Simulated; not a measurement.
# BaSrO2: a two-dimensional strain map, part 2 of 3

This session takes BaSrO2 and sets out to strain the cell in the xy plane and along z independently.

DFT LDA, scalar-relativistic, plane waves, PAW.

## 10. p = 0.030, q = -0.030

Input file input.yaml:

```yaml
crystal:
  lattice:
    - [1.9678987068, 1.1361668481, 6.0692782391]
    - [-1.9678987068, 1.1361668481, 6.0692782391]
    - [0.0, -2.2723336962, 6.0692782391]
  atoms:
    - { symbol: Ba, position: [0.0, 0.0, 0.0] }
    - { symbol: Sr, position: [0.5, 0.5, 0.5] }
    - { symbol: O, position: [0.755501, 0.755501, 0.755501] }
    - { symbol: O, position: [0.244499, 0.244499, 0.244499] }
basis:
  ecutwfc: 420
kpoints:
  mp_grid: { grid: [6, 6, 6] }
hamiltonian:
  xc: lda
scf:
  occupations: { method: gaussian, width: 0.05 }
output:
  forces: true
  stress: true
  eigenvalues: true
  write_density: true
  write_potential: true
  elf: true
  volumetric_format: npy
```

Launch:

```console
dft run input.yaml --threads 1 --pin off --max-ram 1228MiB --backend cpu --events-out ev --progress --plain --runs-dir out
```

What it wrote:

```text
Warning: RAYON_NUM_THREADS=1 ignored (pool sized by the plan → 1); use --threads N
basis.fft_grid_basis auto: the FFT boxes are laid along the combinations [[1, -1, 0], [0, 1, 0], [0, -1, 1]] of the cell's own vectors, 3.936, 6.481 and 3.936 Å long. The dense box has 27×45×27 points. Along the cell's own vectors, as sized, it would have 45×45×45, 2.78 times as many. Of the 12 symmetry operations that the crystal satisfies within crystal.symmetry.tolerance (time reversal apart; of a slab, those that keep its plane) the dense box along the cell's own vectors carries 12, and the one as laid loses 8 of those. basis.fft_grid_basis: typed keeps the cell's own vectors: state it where this run's energies or levels are differenced outside the engine with another run's, or held beside a run that keeps those vectors. Those combinations have planes normal to reciprocal vector 3, as the cell's own vectors have. Each planar average written beside output.write_density, output.write_potential has a row for each plane of the box: 27. The volumetric files lie along those combinations, not along the cell's own vectors: a cube or XSF file states them, and fields.json those of NumPy files.
Engine: dft, x86_64-unknown-linux-gnu
Pseudopotentials: kind: paw
Pseudopotential: Ba, paw, valence charge 10, recommended cutoff 420 eV (normal), Ba.paw
Pseudopotential: Sr, paw, valence charge 10, recommended cutoff 420 eV (normal), Sr.paw
Pseudopotential: O, paw, valence charge 6, recommended cutoff 420 eV (normal), O.paw
Functional definition: SPW92
  exchange = slater_x
  correlation = pw_c
Crystal: 4 atoms, lattice volume = 81.420 Å³
Basis set: ecut = 420 eV, 1635 PW (Γ), FFT grids on a1−a2, a2, −a2+a3
Bands: 20, of which v1, the nominal top of the filled ones, is band 16 counted from 1 (15 counted from 0)
Symmetry: 12 space group operations
Space group: R-3m (ITA 166), of the structure as read, at distance tolerance 4.3e-5 Å
k-points: 32 of 216
Non-local potential: Ba, projectors of the file, l = 0: 3, l = 1: 2, l = 2: 2, l = 3: 2
Non-local potential: Sr, projectors of the file, l = 0: 3, l = 1: 2, l = 2: 2
Non-local potential: O, projectors of the file, l = 0: 2, l = 1: 2, l = 2: 1
PAW form: soft (Blöchl's): semilocal exchange-correlation on the pseudo side does not see the compensation charge
PAW frozen core: Ba, regenerated for the run's functional, and the local potential with it (the file was generated under x = pbe(κ = 0.804, μ = 0.2195149727645171), c = pbe(β = 0.06672455060314922))
PAW frozen core: Sr, regenerated for the run's functional, and the local potential with it (the file was generated under x = pbe(κ = 0.804, μ = 0.2195149727645171), c = pbe(β = 0.06672455060314922))
PAW frozen core: O, regenerated for the run's functional, and the local potential with it (the file was generated under x = pbe(κ = 0.804, μ = 0.2195149727645171), c = pbe(β = 0.06672455060314922))
PAW one-centre angular grid: Ba, 194 points (default); XC on 64 Gauss nodes
PAW one-centre angular grid: Sr, 110 points (default); XC on 64 Gauss nodes
PAW one-centre angular grid: O, 110 points (default); XC on 64 Gauss nodes
Initial density: superposition of atomic densities (neutral atoms: chi_scale 0, normalization atom), corrected by the library's trained network
Initial wavefunctions: pseudopotential atomic-orbital guess
Functional: x = slater, c = lda
SCF iter   1: F=—  HF=-10340.065581 eV  |F-HF|=—  |Δ(HF+E_count)|=         —  Δρ=1.57e-2  dr2=2.19e-1  ethr=1.77e-3  ⟨swp⟩=8.5  Hψ=4008  notcnv=0
preconditioner: auto → Resta (q_TF=auto, 2.335 Å⁻¹)  ε∞=3.9  [insulator: Δε(μ)=2.274 eV  Ē_g=12.873 eV  σ=0.050 eV  W_gap=1.00  n_scr=22 (ndim 8)  ℏωp=21.8 eV  f_vac=0.000  D(μ)=0.00/eV (n_scr^D=0)  ε∞_Penn≈3.9]
SCF iter   2: F=—  HF=-10340.030339 eV  |F-HF|=—  |Δ(HF+E_count)|=   3.52e-2  Δρ=9.40e-3  dr2=4.65e-2  ethr=6.85e-4  ⟨swp⟩=2.9  Hψ=1295  notcnv=0
SCF iter   3: F=—  HF=-10340.020190 eV  |F-HF|=—  |Δ(HF+E_count)|=   1.01e-2  Δρ=2.01e-3  dr2=2.03e-3  ethr=1.45e-4  ⟨swp⟩=2.1  Hψ=1002  notcnv=0
SCF iter   4: F=—  HF=-10340.019612 eV  |F-HF|=—  |Δ(HF+E_count)|=   5.78e-4  Δρ=2.70e-4  dr2=4.16e-5  ethr=6.35e-6  ⟨swp⟩=2.0  Hψ=952  notcnv=0
SCF iter   5: F=—  HF=-10340.019607 eV  |F-HF|=—  |Δ(HF+E_count)|=   4.77e-6  Δρ=5.29e-5  dr2=1.87e-6  ethr=1.30e-7  ⟨swp⟩=2.3  Hψ=1147  notcnv=0
SCF iter   6: F=-10340.019608 eV  HF=-10340.019608 eV  |F-HF|=3.06e-8  |Δ(HF+E_count)|=   1.10e-6  Δρ=9.61e-6  dr2=5.94e-8  ethr=3.13e-10  ⟨swp⟩=9.4  Hψ=5752  notcnv=0
SCF 1 converged in 6 iterations: F = -10340.019608 eV  dr2 = 5.94e-8
SCF converged after 6 iterations
Free energy (F): -10340.019608 eV
Harris-Foulkes:  -10340.019608 eV  (|F-HF|=3.06e-8)
Internal energy: -10340.019608 eV  (E = F + TS)
E sigma→0 (E₀):  -10340.019608 eV
Fermi energy:    8.353292 eV
--- Per-component energies (eV) ---
  E_band       = -106.707590
  E_kinetic    = 759.612502
  E_local      = -1500.323242  (includes V_loc(G=0)·N_el)
  E_nonlocal   = 365.549029
  E_hartree    = 454.249210
  E_xc         = -485.001084
  E_vxc        = -486.098896  (∫ρ·V_xc dr)
  E_paw        = -7947.629714  (= ΣΔE_a)
  E_vpaw       = -153.953932  (= ΣTr[D̂ρ^β])
  E_aug_tail   = 0.004838  (compensation charges beyond the density's cutoff)
  E_ewald      = -1987.251641
  E_core_change = 0.770494  (= ΣΔE_core)
  E_smearing   = -0.000000  (= −TS)
  E_closure    = 0.000000  (closes the sum)
  Σ components = -10340.019608   (vs F -10340.019608, Δ=0.00e0)
--- Forces (eV/Å), atoms counted from 1 ---
  atom   1  Ba    -0.00000000    -0.00000000     0.00000000
  atom   2  Sr    -0.00000000     0.00000000     0.00000000
  atom   3  O     -0.00000000     0.00000000    -0.16630493
  atom   4  O     -0.00000000    -0.00000000     0.16630493
  max |Σ_I F_I| component: 8.33e-17 eV/Å
--- Stress (GPa, compression-positive) ---
      -10.280027       0.000000       0.000000
        0.000000     -10.280027       0.000000
        0.000000       0.000000      -5.247222
  P = ⅓ Tr σ = -8.6024 GPa (-86.024 kbar)
--- Band table (eV; the first three rows and the last of 32) ---
  k-point 0: bands = ["-25.4755", "-18.3400", "-8.6649", "-7.4356", "-7.3414", "-7.3414", "-6.5889", "-3.0428", "-2.9996", "-2.9996", "5.2196", "5.8789", "5.8789", "6.9582", "6.9582", "7.0759", "10.3076", "12.1544", "12.1544", "12.1952"]
  k-point 1: bands = ["-25.4667", "-18.3023", "-8.5337", "-7.9531", "-7.3666", "-6.9668", "-6.6911", "-3.2081", "-3.1096", "-3.0783", "5.5345", "6.0087", "6.2531", "6.3345", "6.8532", "6.9109", "11.1878", "11.6416", "12.4158", "12.7533"]
  k-point 2: bands = ["-25.4490", "-18.2251", "-8.4652", "-8.1167", "-7.4163", "-7.2234", "-6.5677", "-3.5642", "-3.2622", "-3.2292", "5.7290", "6.0356", "6.2448", "6.5923", "6.6763", "6.8788", "11.0517", "12.2791", "12.6602", "13.1346"]
  k-point 31: bands = ["-25.4752", "-18.3435", "-8.4360", "-7.8062", "-7.3411", "-7.3411", "-6.4524", "-3.0369", "-3.0027", "-3.0027", "5.8387", "6.1337", "6.3338", "6.3338", "6.4069", "6.4069", "11.6872", "12.3688", "12.5653", "12.8620"]
```

Wall time 3.5 s (1 thread of Intel Xeon Platinum 8375C at 2.90GHz (Ice Lake), shared host); peak memory 0.38 GiB.

The maps below are laid out on this run's own conventional cell (a, b, c = 3.936, 3.936, 18.208 Å).

Density in a lattice plane of the grid's cell (edges 3.94 and 18.21 Å, at 0.000 of the third edge), which holds Ba and Sr and O.

Ten even steps from '0' (0.03 e/Å³) to '9' (7.39 e/Å³):
```
100000
000000
000000
100000
920002
000000
000000
000000
100000
120002
100000
000000
000000
000000
920002
100000
000000
000000
100000
010001
```
Columns run along the first of these edges and rows up along the second, over one cell in 6 and 20 even steps from the bottom left corner. Atoms in the plane (fractional): Ba at (0.00, 0.00), Sr at (0.00, 0.50), O at (0.00, 0.76), O at (0.00, 0.24).

ELF in the same plane.

Ten even steps from ' ' (0.00) to '@' (0.87):
```
@@##..--..%%
    ::==::  
      ::    
%%**  ::  **
--@@--  --@@
##--::**::--
    ==**==  
    ..::..  
@@++..++..==
  @@..  ..@@
@@==..++..++
    ..::..  
    ==**==  
##--::**::--
--@@--  --@@
%%**  ::  **
      ::    
    ::==::  
@@%%..--..##
  %%++  ++%%
```
Columns run along the first of these edges and rows up along the second, over one cell in 6 and 20 even steps from the bottom left corner. Atoms in the plane (fractional): Ba at (0.00, 0.00), Sr at (0.00, 0.50), O at (0.00, 0.76), O at (0.00, 0.24).

Both are smooth fields of the valence electrons: close to the nuclei they are not physical.

Outside the cores ELF peaks at 0.83 in the shell around O, 0.6 Å from O.

## 11. Changing settings: mp_grid.shift [0.5, 0.5, 0.5]

Edit input.yaml of step 10 so:

```diff
@@ -13,3 +13,3 @@
 kpoints:
-  mp_grid: { grid: [6, 6, 6] }
+  mp_grid: { grid: [6, 6, 6], shift: [0.5, 0.5, 0.5] }
 hamiltonian:
@@ -20,7 +20,3 @@
   forces: true
+  eigenvalues: true
   stress: true
-  eigenvalues: true
-  write_density: true
-  write_potential: true
-  elf: true
-  volumetric_format: npy
```

Launch:

```console
dft run input.yaml --threads 1 --pin off --max-ram 1228MiB --backend cpu --events-out ev --progress --plain --runs-dir out
```

What it wrote, shortened:

```text
Warning: RAYON_NUM_THREADS=1 ignored (pool sized by the plan → 1); use --threads N
[...]
[... 5 set-up lines as earlier in the session ...]
[...]
Crystal: 4 atoms, lattice volume = 81.420 Å³
[...]
--- Stress (GPa, compression-positive) ---
      -10.279934       0.000000       0.000000
        0.000000     -10.279934       0.000000
        0.000000       0.000000      -5.247241
  P = ⅓ Tr σ = -8.6024 GPa (-86.024 kbar)
--- Band table (eV; the first three rows and the last of 28) ---
  k-point 0: bands = ["-25.4755", "-18.3402", "-8.6533", "-7.4590", "-7.3414", "-7.3414", "-6.5774", "-3.0424", "-2.9998", "-2.9998", "5.2428", "5.8945", "5.8945", "6.9362", "6.9362", "7.0253", "10.3954", "12.1622", "12.1880", "12.1880"]
[...]
```

Wall time 2.8 s (1 thread of Intel Xeon Platinum 8375C at 2.90GHz (Ice Lake), shared host); peak memory 0.38 GiB.

| run | ending | energy change | pressure (GPa) | gap (eV) | force (eV/Å) | cycles | time |
| --- | --- | --- | --- | --- | --- | --- | --- |
| step 10 | converged | 0 | -8.6 | 2.56 | 0.17 | 6 | 3.5 s |
| variant | converged | 0.0 meV/atom | -8.6 | 2.65 | 0.17 | 6 | 2.8 s |

Changing the k-point mesh moves the energy by 0.0 meV/atom, and the gap on the mesh goes from 2.56 to 2.65 eV. Sampling errors of the energy have no fixed sign. A gap read on a mesh depends on which points the mesh holds, and a coarse mesh shifts the density too.

## 12. Point p = 0.030, q = 0.000

Edit input.yaml of step 10 so:

```diff
@@ -2,5 +2,5 @@
   lattice:
-    - [1.9678987068, 1.1361668481, 6.0692782391]
-    - [-1.9678987068, 1.1361668481, 6.0692782391]
-    - [0.0, -2.2723336962, 6.0692782391]
+    - [1.9678987068, 1.1361668481, 6.2569878754]
+    - [-1.9678987068, 1.1361668481, 6.2569878754]
+    - [0.0, -2.2723336962, 6.2569878754]
   atoms:
```

Launch:

```console
dft run input.yaml --threads 1 --pin off --max-ram 1228MiB --backend cpu --events-out ev --progress --plain --runs-dir out
```

What it wrote:

```text
Warning: RAYON_NUM_THREADS=1 ignored (pool sized by the plan → 1); use --threads N
basis.fft_grid_basis auto: the FFT boxes are laid along the combinations [[1, -1, 0], [0, 1, 0], [0, -1, 1]] of the cell's own vectors, 3.936, 6.657 and 3.936 Å long. The dense box has 27×45×27 points. Along the cell's own vectors, as sized, it would have 45×45×45, 2.78 times as many. Of the 12 symmetry operations that the crystal satisfies within crystal.symmetry.tolerance (time reversal apart; of a slab, those that keep its plane) the dense box along the cell's own vectors carries 12, and the one as laid loses 8 of those. basis.fft_grid_basis: typed keeps the cell's own vectors: state it where this run's energies or levels are differenced outside the engine with another run's, or held beside a run that keeps those vectors. Those combinations have planes normal to reciprocal vector 3, as the cell's own vectors have. Each planar average written beside output.write_density, output.write_potential has a row for each plane of the box: 27. The volumetric files lie along those combinations, not along the cell's own vectors: a cube or XSF file states them, and fields.json those of NumPy files.
[... 8 set-up lines as earlier in the session ...]
Crystal: 4 atoms, lattice volume = 83.939 Å³
Basis set: ecut = 420 eV, 1659 PW (Γ), FFT grids on a1−a2, a2, −a2+a3
Bands: 20, of which v1, the nominal top of the filled ones, is band 16 counted from 1 (15 counted from 0)
[... 1 set-up line as earlier in the session ...]
Space group: R-3m (ITA 166), of the structure as read, at distance tolerance 4.4e-5 Å
k-points: 32 of 216
[... 13 set-up lines as earlier in the session ...]
SCF iter   1: F=—  HF=-10339.960546 eV  |F-HF|=—  |Δ(HF+E_count)|=         —  Δρ=1.57e-2  dr2=2.27e-1  ethr=1.77e-3  ⟨swp⟩=8.8  Hψ=4079  notcnv=0
preconditioner: auto → Resta (q_TF=auto, 2.323 Å⁻¹)  ε∞=3.8  [insulator: Δε(μ)=2.305 eV  Ē_g=12.803 eV  σ=0.050 eV  W_gap=1.00  n_scr=22 (ndim 8)  ℏωp=21.4 eV  f_vac=0.000  D(μ)=0.00/eV (n_scr^D=0)  ε∞_Penn≈3.8]
SCF iter   2: F=—  HF=-10339.915572 eV  |F-HF|=—  |Δ(HF+E_count)|=   4.50e-2  Δρ=3.21e-3  dr2=8.82e-3  ethr=7.10e-4  ⟨swp⟩=2.2  Hψ=1158  notcnv=0
SCF iter   3: F=—  HF=-10339.913622 eV  |F-HF|=—  |Δ(HF+E_count)|=   1.95e-3  Δρ=1.30e-3  dr2=1.12e-3  ethr=2.76e-5  ⟨swp⟩=2.0  Hψ=745  notcnv=0
SCF iter   4: F=—  HF=-10339.913314 eV  |F-HF|=—  |Δ(HF+E_count)|=   3.08e-4  Δρ=1.34e-4  dr2=1.64e-5  ethr=3.51e-6  ⟨swp⟩=2.4  Hψ=902  notcnv=0
SCF iter   5: F=—  HF=-10339.913319 eV  |F-HF|=—  |Δ(HF+E_count)|=   4.86e-6  Δρ=3.17e-5  dr2=6.64e-7  ethr=5.13e-8  ⟨swp⟩=2.4  Hψ=1070  notcnv=0
SCF iter   6: F=-10339.913320 eV  HF=-10339.913319 eV  |F-HF|=1.38e-8  |Δ(HF+E_count)|=   4.90e-7  Δρ=6.29e-6  dr2=1.71e-8  ethr=3.13e-10  ⟨swp⟩=11.9  Hψ=5681  notcnv=0
SCF 1 converged in 6 iterations: F = -10339.913320 eV  dr2 = 1.71e-8
SCF converged after 6 iterations
Free energy (F): -10339.913320 eV
Harris-Foulkes:  -10339.913319 eV  (|F-HF|=1.38e-8)
Internal energy: -10339.913320 eV  (E = F + TS)
E sigma→0 (E₀):  -10339.913320 eV
Fermi energy:    8.027064 eV
--- Per-component energies (eV) ---
  E_band       = -117.963514
  E_kinetic    = 757.818858
  E_local      = -1528.586937  (includes V_loc(G=0)·N_el)
  E_nonlocal   = 365.347872
  E_hartree    = 463.217974
  E_xc         = -484.325292
  E_vxc        = -485.218944  (∫ρ·V_xc dr)
  E_paw        = -7947.454551  (= ΣΔE_a)
  E_vpaw       = -153.767482  (= ΣTr[D̂ρ^β])
  E_aug_tail   = 0.004819  (compensation charges beyond the density's cutoff)
  E_ewald      = -1966.706556
  E_core_change = 0.770494  (= ΣΔE_core)
  E_smearing   = -0.000000  (= −TS)
  E_closure    = 0.000000  (closes the sum)
  Σ components = -10339.913320   (vs F -10339.913320, Δ=0.00e0)
--- Forces (eV/Å), atoms counted from 1 ---
  atom   1  Ba     0.00000000     0.00000000     0.00000000
  atom   2  Sr    -0.00000000     0.00000000     0.00000000
  atom   3  O      0.00000000    -0.00000000    -0.18761811
  atom   4  O      0.00000000     0.00000000     0.18761811
  max |Σ_I F_I| component: 2.78e-17 eV/Å
--- Stress (GPa, compression-positive) ---
      -10.896811       0.000000       0.000000
        0.000000     -10.896811      -0.000000
        0.000000      -0.000000      -8.261870
  P = ⅓ Tr σ = -10.0185 GPa (-100.185 kbar)
--- Band table (eV; the first three rows and the last of 32) ---
  k-point 0: bands = ["-25.8681", "-18.7782", "-8.9389", "-7.7321", "-7.7321", "-7.7253", "-6.9572", "-3.4724", "-3.4344", "-3.4344", "4.9610", "5.6910", "5.6910", "6.6584", "6.6584", "6.7333", "9.8227", "11.6226", "11.8995", "11.8995"]
  k-point 1: bands = ["-25.8596", "-18.7416", "-8.8131", "-8.2611", "-7.7565", "-7.3282", "-7.0512", "-3.6443", "-3.5396", "-3.5103", "5.2716", "5.8031", "5.9990", "6.0431", "6.5540", "6.5737", "10.7126", "11.2696", "11.9436", "12.4889"]
  k-point 2: bands = ["-25.8425", "-18.6666", "-8.7493", "-8.4115", "-7.8046", "-7.5466", "-6.9505", "-4.0063", "-3.6853", "-3.6560", "5.4328", "5.7371", "6.0020", "6.2618", "6.3764", "6.5239", "10.6069", "11.8566", "12.1970", "12.7360"]
  k-point 31: bands = ["-25.8679", "-18.7805", "-8.7430", "-8.0701", "-7.7319", "-7.7319", "-6.8118", "-3.4690", "-3.4364", "-3.4364", "5.5438", "5.8185", "6.0965", "6.0965", "6.1693", "6.1693", "11.1772", "11.9558", "12.0263", "12.2983"]
```

Wall time 3.9 s (1 thread of Intel Xeon Platinum 8375C at 2.90GHz (Ice Lake), shared host); peak memory 0.38 GiB.

The maps below are laid out on this run's own conventional cell (a, b, c = 3.936, 3.936, 18.771 Å).

Density in a lattice plane of the grid's cell (edges 3.94 and 18.77 Å, at 0.000 of the third edge), which holds Ba and Sr and O.

Ten even steps from ' ' (0.03 e/Å³) to '@' (7.36 e/Å³):
```
..          
            
            
            
@@::      ::
            
            
            
..          
..::      ::
..          
            
            
            
@@::      ::
            
            
            
..          
  ..      ..
```
Columns run along the first of these edges and rows up along the second, over one cell in 6 and 20 even steps from the bottom left corner. Atoms in the plane (fractional): Ba at (0.00, 0.00), Sr at (0.00, 0.50), O at (0.00, 0.76), O at (0.00, 0.24).

ELF in the same plane.

Ten even steps from '0' (0.00) to '9' (0.87):
```
971317
002420
000200
860206
393039
731613
004640
001210
941514
091019
941514
001210
004640
731613
393039
860206
000200
002420
971317
085058
```
Columns run along the first of these edges and rows up along the second, over one cell in 6 and 20 even steps from the bottom left corner. Atoms in the plane (fractional): Ba at (0.00, 0.00), Sr at (0.00, 0.50), O at (0.00, 0.76), O at (0.00, 0.24).

Both are smooth fields of the valence electrons: close to the nuclei they are not physical.

Outside the cores ELF peaks at 0.83 in the shell around O, 0.6 Å from O.

[end of part 2 of 3]
